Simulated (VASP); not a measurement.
# Hf2Si (I4/mcm) in VASP: a series of runs, part 2 of 2

VASP 6.6.1.

### Step 3. Single point, PBE

This run uses another cell than the first one, of 18.76 Å³/atom, 1.015 times its volume.

INCAR reads:

```
SYSTEM = Hf2Si
  ALGO = Fast
  EDIFF = 1E-6
  ENCUT = 520
  GGA = PE
  ISIF = 2
  ISMEAR = 0
  LASPH = .TRUE.
  LCHARG = .FALSE.
  LREAL = .FALSE.
  LWAVE = .FALSE.
  NBANDS = 33
  NELM = 100
  PREC = Accurate
  SIGMA = 0.1
```

KPOINTS reads:

```
k-points
0
G
  10 10 10
  0 0 0
```

POSCAR reads:

```
Hf2Si
1.0
   -3.2918787595      3.2918787595      2.5965750962
    3.2918787595     -3.2918787595      2.5965750962
    3.2918787595      3.2918787595     -2.5965750962
Hf Si
4 2
Direct
    0.8431026420      0.6568973580      0.5000000000
    0.3431026420      0.8431026420      0.1862052839
    0.1568973580      0.3431026420      0.5000000000
    0.6568973580      0.1568973580      0.8137947161
    0.7500000000      0.7500000000      0.0000000000
    0.2500000000      0.2500000000      0.0000000000
```

Potentials or basis: VASP PAW PBE potentials, release 64 (Hf_pv, Si).

Launch:

```
> cat potpaw_PBE.64/Hf_pv/POTCAR potpaw_PBE.64/Si/POTCAR > POTCAR
> mpirun -np 1 vasp_std > vasp.out
```

OUTCAR:

```text
SYSTEM = Hf2Si
   EDIFF = 1E-6
   ENCUT = 520
   GGA = PE
   ISIF = 2
   ISMEAR = 0
   LASPH = .TRUE.
   LREAL = .FALSE.
   NELM = 100
   PREC = Accurate

 ion  position               nearest neighbor table
   1  0.843  0.657  0.500-   6 2.80   6 2.80   5 2.80   5 2.80   3 2.92   3 3.12   3 3.12   4 3.32
                             2 3.32   4 3.32   2 3.32   4 3.51   2 3.51   2 3.51   4 3.51
   2  0.343  0.843  0.186-   5 2.80   6 2.80   6 2.80   5 2.80   4 2.92   4 3.12   4 3.12   1 3.32
                             3 3.32   3 3.32   1 3.32   1 3.51   3 3.51   1 3.51   3 3.51
   3  0.157  0.343  0.500-   5 2.80   5 2.80   6 2.80   6 2.80   1 2.92   1 3.12   1 3.12   4 3.32
                             2 3.32   4 3.32   2 3.32   4 3.51   2 3.51   4 3.51   2 3.51
   4  0.657  0.157  0.814-   5 2.80   6 2.80   6 2.80   5 2.80   2 2.92   2 3.12   2 3.12   1 3.32
                             3 3.32   3 3.32   1 3.32   1 3.51   3 3.51   1 3.51   3 3.51
   5  0.750  0.750  0.000-   6 2.60   6 2.60   2 2.80   4 2.80   4 2.80   2 2.80   3 2.80   3 2.80
                             1 2.80   1 2.80
   6  0.250  0.250  0.000-   5 2.60   5 2.60   2 2.80   4 2.80   4 2.80   2 2.80   1 2.80   1 2.80
                             3 2.80   3 2.80

  LATTYP: Found a body centered tetragonal cell.
 ALAT       =     6.5837575190
 C/A-ratio  =     0.7887821168

  Lattice vectors:

 A1 = (  -3.2918787595,   3.2918787595,   2.5965750962)
 A2 = (   3.2918787595,  -3.2918787595,   2.5965750962)
 A3 = (   3.2918787595,   3.2918787595,  -2.5965750962)

Analysis of symmetry for initial positions (statically):
=====================================================================
 Subroutine PRICEL returns:
 Original cell was already a primitive cell.

 Routine SETGRP: Setting up the symmetry group for a
 body centered tetragonal supercell.

 Subroutine GETGRP returns: Found 16 space group operations
 (whereof  8 operations were pure point group operations)
 out of a pool of 16 trial point group operations.

The static configuration has the point symmetry C_4h.
 The point group associated with its full space group is D_4h.

Analysis of symmetry for dynamics (positions and initial velocities):
=====================================================================
 Subroutine PRICEL returns:
 Original cell was already a primitive cell.

 Routine SETGRP: Setting up the symmetry group for a
 body centered tetragonal supercell.

 Subroutine GETGRP returns: Found 16 space group operations
 (whereof  8 operations were pure point group operations)
 out of a pool of 16 trial point group operations.

The dynamic configuration has the point symmetry C_4h.
 The point group associated with its full space group is D_4h.

 Subroutine INISYM returns: Found 16 space group operations
 (whereof  8 operations are pure point group operations),
 and found     1 'primitive' translations

----------------------------------------------------------------------------------------

                                     Primitive cell

  volume of cell :     112.5508

  direct lattice vectors                    reciprocal lattice vectors
    -3.291878759  3.291878759  2.596575096     0.000000000  0.151888947  0.192561348
     3.291878759 -3.291878759  2.596575096     0.151888947  0.000000000  0.192561348
[... 53 lines left out ...]
  0.300000  0.000000  0.000000      8.000000
  0.400000  0.000000  0.000000      8.000000
  0.500000  0.000000  0.000000      4.000000
[... 16 lines left out ...]
  0.300000  0.300000  0.000000      8.000000
  0.400000  0.300000  0.000000     16.000000
 [... further k-points ...]
   k-points           NKPTS =    102   k-points in BZ     NKDIM =    102   number of bands    NBANDS=     33
   number of dos      NEDOS =    301   number of ions     NIONS =      6
   total plane-waves  NPLWV =  64000
   dimension x,y,z NGX =    40 NGY =   40 NGZ =   40
   dimension x,y,z NGXF=    80 NGYF=   80 NGZF=   80
   ions per type =               4   2
   NGX,Y,Z   is equivalent  to a cutoff of  12.47, 12.47, 12.47 a.u.
   NGXF,Y,Z  is equivalent  to a cutoff of  24.95, 24.95, 24.95 a.u.
 SYSTEM =  Hf2Si
   PREC   = accura    normal or accurate (medium, high low for compatibility)
   ISTART =      0    job   : 0-new  1-cont  2-samecut
   ICHARG =      2    charge: 1-file 2-atom 10-const
   ISPIN  =      1    spin polarized calculation?
   LNONCOLLINEAR =      F non collinear calculations
   LSORBIT =      F    spin-orbit coupling
   LASPH  =      T    aspherical Exc in radial PAW
   ENCUT  =  520.0 eV  38.22 Ry    6.18 a.u.   9.91  9.91  9.91*2*pi/ulx,y,z
   NELM   =    100;   NELMIN=  2; NELMDL= -5     # of ELM steps
   EDIFF  = 0.1E-05   stopping-criterion for ELM
   LREAL  =      F    real-space projection
   EDIFFG = 0.1E-04   stopping-criterion for IOM
   NSW    =      0    number of steps for IOM
   IBRION =     -1    ionic relax: 0-MD 1-quasi-New 2-CG
   NFREE  =      0    steps in history (QN), initial steepest desc. (CG)
   ISIF   =      2    stress and relaxation
   ISYM   =      2    0-nonsym 1-usesym 2-fastsym
   POTIM  = 0.5000    time-step for ionic-motion
   TEBEG  =    0.0;   TEEND  =   0.0 temperature during run
   PSTRESS=    0.0 pullay stress
   NELECT =      48.0000    total number of electrons
   NUPDOWN=      -1.0000    fix difference up-down
   EMIN   =  10.00;   EMAX   =-10.00  energy-range for DOS
   EFERMI =   0.00;   METHOD = LEGACY
   ISMEAR =     0;   SIGMA  =   0.10  broadening in eV -4-tet -1-fermi 0-gaus
   EFERMI_NEDOS =   21; number of points for ismear=-14 and -15
   IALGO  =     68    algorithm
   IMIX   =      4    mixing-type and parameters
     AMIX     =   0.40;   BMIX     =  1.00
     AMIX_MAG =   1.60;   BMIX_MAG =  1.00
  volume/ion in A,a.u.               =      18.76       126.59
  Fermi-wavevector in a.u.,A,eV,Ry     =   1.232270  2.328652 20.660288  1.518488
  Thomas-Fermi vector in A             =   2.367046
   LORBIT       =      0    0 simple, 1 ext, 2 COOP (PROOUT), +10 PAW based schemes
   GGA     = PE    functional components
   LHFCALC =     F    Hartree Fock is set to
   AEXX    =    0.0000 exact exchange contribution
   IVDW    =     0    specifies the selected vdW correction
   LEPSILON=     F    determine dielectric tensor
   LRPA    =     F    only Hartree local field effects (RPA)
 non-spin polarized calculation
 RMM-DIIS sequential band-by-band and
 Gauss-broadening in eV      SIGMA  =   0.10
  energy-cutoff  :      520.00
  volume of cell :      112.55
 maximum number of plane-waves:      3074
   NGX = 19   NGY = 19   NGZ = 19

 number of electron      48.0000005 magnetization

 Free energy of the ion-electron system (eV)
  ---------------------------------------------------
  ext. energy  EPLUGINS =         0.00000000
  ---------------------------------------------------
  free energy    TOTEN  =       -55.00357970 eV

  energy without entropy =      -54.99169296  energy(sigma->0) =      -54.99763633

 E-fermi :   6.0034     XC(G=0): -11.4836

 val. band max:        5.9913587273   @ k =   0.5000   0.1000   0.0000
 cond. band min:       6.0121703980   @ k =  -0.4000  -0.4000   0.4000
 fundamental gap:      0.0208116707
 Fermi energy:         6.0033678440

 k-point     1 :       0.0000    0.0000    0.0000
  band No.  band energies     occupation
      1     -24.3545      2.00000
      2     -24.3457      2.00000
      3     -24.2452      2.00000
      4     -24.2452      2.00000
      5     -24.2177      2.00000
      6     -24.2177      2.00000
[... 853 lines left out ...]
     32      10.1962      0.00000
     33      10.3683      0.00000

 [... further k-points ...]

------------------------ aborting loop because EDIFF is reached ----------------------------------------

  FORCE on cell =-STRESS in cart. coord.  units (eV):
  Direction    XX          YY          ZZ          XY          YZ          ZX
  --------------------------------------------------------------------------------------
  -------------------------------------------------------------------------------------
  Total       -0.2365397     -0.2365397     -0.2379669      0.0000000      0.0000000      0.0000000
  in kB       -3.3671781     -3.3671781     -3.3874950      0.0000000      0.0000000      0.0000000
  external PRESSURE =      -3.3739504 kB  Pullay stress =       0.0000000 kB

 VOLUME and BASIS-vectors are now :
 -----------------------------------------------------------------------------
  energy-cutoff  :      520.00
  volume of cell :      112.55
      direct lattice vectors                 reciprocal lattice vectors
    -3.291878759  3.291878759  2.596575096     0.000000000  0.151888947  0.192561348
     3.291878759 -3.291878759  2.596575096     0.151888947  0.000000000  0.192561348
     3.291878759  3.291878759 -2.596575096     0.151888947  0.151888947  0.000000000

 POSITION                                       TOTAL-FORCE (eV/Angst)
 -----------------------------------------------------------------------------------
      1.03297      2.25890      2.59658        -0.003802      0.003802      0.000000
      2.25890     -1.03297      2.59658         0.003802      0.003802     -0.000000
      2.25890      1.03297      0.00000         0.003802     -0.003802      0.000000
      1.03297      4.32485     -0.00000        -0.003802     -0.003802      0.000000
      0.00000      0.00000      3.89486        -0.000000     -0.000000      0.000000
      0.00000      0.00000      1.29829        -0.000000     -0.000000      0.000000
 -----------------------------------------------------------------------------------
    total drift:                               -0.000000     -0.000000      0.000000

  FREE ENERGIE OF THE ION-ELECTRON SYSTEM (eV)
  ---------------------------------------------------
  free  energy   TOTEN  =       -55.0035796969 eV

  energy  without entropy=      -54.9916929579  energy(sigma->0) =      -54.99763633
```

It took 3.6 min on 1 thread of Intel Xeon Platinum 8559C (Emerald Rapids), shared host; peak memory 0.44 GiB.

What came out:

```yaml
Free_energy: -55.0036 eV
Pressure: -0.3 GPa
Largest_force: 0.005 eV/Å
Band_gap_on_the_k_mesh: none (metal or under the smearing width)
```

Forces on the atoms (eV/Å):
```
Hf  -0.004  0.004  0.000
Hf   0.004  0.004  0.000
Hf   0.004 -0.004  0.000
Hf  -0.004 -0.004  0.000
Si   0.000  0.000  0.000
Si   0.000  0.000  0.000
```

Levels at points of the mesh, in eV from the Fermi level:
```
           k point  band 21  band 22  band 23  band 24  band 25  band 26  band 27  band 28
(0.00, 0.00, 0.00)    -1.26    -1.26    -0.99    -0.91     2.01     2.02     2.06     2.51
(0.50, 0.00, 0.00)    -0.73    -0.73    -0.51    -0.51     0.17     0.17     1.96     1.96
(0.50, 0.50, 0.00)    -1.42    -1.08    -0.67    -0.46     1.30     1.33     1.65     2.11
(0.50, 0.50, 0.50)    -0.88    -0.44     0.03     0.33     0.37     0.37     1.32     1.43
```

Spin-orbit coupling is left out, which matters for the levels of Hf.

### Step 4. Single point, PBE

This run uses another cell than the first one, of 18.76 Å³/atom, 1.015 times its volume.

INCAR reads:

```
SYSTEM = Hf2Si
ALGO = Fast
EDIFF = 1E-7
ENCUT = 520
GGA = PE
ISIF = 2
ISMEAR = 0
LASPH = .TRUE.
LCHARG = .FALSE.
LREAL = .FALSE.
LWAVE = .FALSE.
NBANDS = 33
NELM = 100
PREC = Accurate
SIGMA = 0.1
```

KPOINTS is that of step 3.

POSCAR reads:

```
Hf2Si
1.0
   -3.2918787597      3.2918787597      2.5965750962
    3.2918787597     -3.2918787597      2.5965750962
    3.2918787597      3.2918787597     -2.5965750962
Hf Si
4 2
Direct
    0.8431026419      0.6568973581      0.5000000000
    0.3431026419      0.8431026419      0.1862052837
    0.1568973581      0.3431026419      0.5000000000
    0.6568973581      0.1568973581      0.8137947163
    0.7500000000      0.7500000000      0.0000000000
    0.2500000000      0.2500000000      0.0000000000
```

Launch:

```
> cat potpaw_PBE.64/Hf_pv/POTCAR potpaw_PBE.64/Si/POTCAR > POTCAR
> mpirun -np 1 vasp_std > vasp.out
```

Wall time 3.9 min (1 thread of AMD EPYC 9R45 (Zen 5), shared host); peak memory 0.41 GiB.

It converged, with:

```yaml
Free_energy: -55.0036 eV
Pressure: -0.3 GPa
Largest_force: 0.005 eV/Å
Band_gap_on_the_k_mesh: none (metal or under the smearing width)
```

Forces on the atoms (eV/Å):
```
Hf  -0.004  0.004  0.000
Hf   0.004  0.004  0.000
Hf   0.004 -0.004  0.000
Hf  -0.004 -0.004  0.000
Si   0.000  0.000  0.000
Si   0.000  0.000  0.000
```

Levels at points of the mesh, in eV from the Fermi level:
| k point | band 22 | band 23 | band 24 | band 25 | band 26 | band 27 |
| --- | --- | --- | --- | --- | --- | --- |
| (0.00, 0.00, 0.00) | -1.26 | -0.99 | -0.91 | 2.01 | 2.02 | 2.06 |
| (0.50, 0.00, 0.00) | -0.73 | -0.51 | -0.51 | 0.17 | 0.17 | 1.96 |
| (0.50, 0.50, 0.00) | -1.08 | -0.67 | -0.46 | 1.30 | 1.33 | 1.65 |
| (0.50, 0.50, 0.50) | -0.44 | 0.03 | 0.33 | 0.37 | 0.37 | 1.32 |
